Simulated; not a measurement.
Bulk crystal (Al2Ru) after relaxation:

Space group Fddd:1 (No. 70). a = 4.738 Å, b = 8.053 Å, c = 8.835 Å, α = 90.00°, β = 90.00°, γ = 90.00°
```tsv
atom	site	symmetry	x	y	z
Al	16f	.2.	0.7500	0.5790	0.2500
Ru	8b	222	0.7500	0.2500	0.2500
```

Miller indices refer to the conventional cell of Fddd (No. 70), a = 4.738 Å, b = 8.053 Å, c = 8.835 Å, α = 90.00°, β = 90.00°, γ = 90.00°. The bulk's gap is 0.08 eV.

Consider the (001) slab of 6 planes, 11.0 Å thick with 15 Å of vacuum as cut; outer planes Al2Ru (top) and Al2Ru (bottom), all atoms relaxed.

These are results of DFT PBE, scalar-relativistic, plane waves, PAW, not measurements. Plane waves to 420 eV, a k mesh through Γ of 9×9×1 on the computed 18-atom cell and Gaussian smearing (0.05 eV); no spin polarisation. A dipole correction removes the field between periodic images along c.

(1) Give the surface energy (mean of both faces).

(2) Estimate the gap of the slab on the mesh.

(3) Predict the work function.

(4) The top two planes lie 2.209 Å apart in the bulk. How does relaxation change this?

Gaps are read on the k points sampled, so a band crossing between them can be missed.

## Answers

(1) 1.90 J/m².

(2) None (metal or semimetal).

(3) 4.48 eV.

(4) The spacing becomes 2.229 Å (+0.9 %), and the top plane rumples by 0.145 Å.

Wall times, where recorded: PBE cell relaxation (6 atoms), 22 s on 4 threads of Arm Neoverse V2; PBE single point (18 atoms), 2.8 min on 2 threads of AMD EPYC 7R43 (Zen 3); PBE relaxation (18 atoms), 13 min on 2 threads of AMD EPYC 7R43 (Zen 3). This isn't a like-for-like benchmark. The hosts were shared, and the program was a development build.
